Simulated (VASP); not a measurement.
PbAu2, 6 atoms in the cell. Symmetry: Fd-3m, No. 227, cubic system. The conventional cell has a = 7.927 Å, b = 7.927 Å, c = 7.927 Å, α = 90.00°, β = 90.00°, γ = 90.00°. Around Pb (site symmetry -43m) lie 12 Au at 3.29 Å and 4 Pb at 3.43 Å. Au (site symmetry -3m) has 6 Au at 2.80 Å as nearest neighbours. 

- Program: VASP 6.6.1
- Task: band structure
- Functional: PBEsol
- Potentials or basis: VASP PAW PBE potentials, release 64 (Pb_d, Au)
- Cutoff: 520 eV
- k mesh: 5 × 5 × 5
- Occupations: fermi-dirac, width 0.05 eV
- Spin: spin-orbit coupling, no magnetisation
- Further INCAR settings: ALGO = Normal; EDIFF = 1e-07; NBANDS = 88

Potentials or basis: VASP PAW PBE potentials, release 64 (Pb_d, Au).

Command:

```sh
$ cat potpaw_PBE.64/Pb_d/POTCAR potpaw_PBE.64/Au/POTCAR > POTCAR
$ cp INCAR.step1 INCAR
$ cp KPOINTS.step1 KPOINTS
$ mpirun -np 1 vasp_ncl > vasp.out
$ cp INCAR.step2 INCAR
$ cp KPOINTS.step2 KPOINTS
$ mpirun -np 1 vasp_ncl > vasp.out
```

Hardware: 1 thread of Intel(R) Xeon(R) Platinum 8259CL CPU @ 2.50GHz (Skylake/Cascade Lake), on a shared host.

Q: Estimate the wall time of this run.

A: It took 52 min on 1 thread of Intel(R) Xeon(R) Platinum 8259CL CPU @ 2.50GHz (Skylake/Cascade Lake), on a shared host, peak memory 2 GiB. Counts: scf iterations 9, k points 150.
